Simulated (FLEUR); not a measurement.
The system is CrB.

```
CELL_PARAMETERS angstrom
1.48450 -3.92900 0.00000
1.48450 3.92900 0.00000
0.00000 0.00000 2.93200
ATOMIC_POSITIONS crystal
Cr 0.14450 0.85550 0.25000
Cr 0.85550 0.14450 0.75000
B 0.43500 0.56500 0.25000
B 0.56500 0.43500 0.75000
```

Base run:

* Program: FLEUR MaX-R8.1 (later development tree)
* Functional: PBEsol
* Potentials or basis: all-electron
* Basis: FLAPW
* Kmax: 4.65 1/bohr
* k mesh: 8 × 8 × 7
* Occupations: fermi-dirac, width 0.05 eV
* Spin: collinear spin, ferromagnetic start
* Starting moments: [3.001, 3.001, 0.0, 0.0] μB
* Hubbard terms: Cr d U = 4 eV

Its results: band gap on the k mesh none (metal or under the smearing width); net moment 2.64 μB per cell; site moments Cr +1.48; B -0.11 μB.

The run is repeated on the same cell with these changes: hubbard terms from Cr d U = 4 eV to Cr d U = 5 eV. What comes out?

Band gap on the k mesh none (metal or under the smearing width); net moment 3.20 μB per cell; site moments Cr +1.81; B -0.15 μB.

Caveats: the U is typed as a test and isn't derived for this compound.

Timing: of two timed runs behind this (PBEsol+U single point; inputs of 4 atoms), the shorter took 12 min of wall time and the longer 15 min, on one thread of Intel Xeon Platinum 8259CL (Skylake/Cascade Lake). Launch command: `inpgen -f crystal.txt -profile fastHighL; fleur_MPI`. The hosts were shared with other jobs.
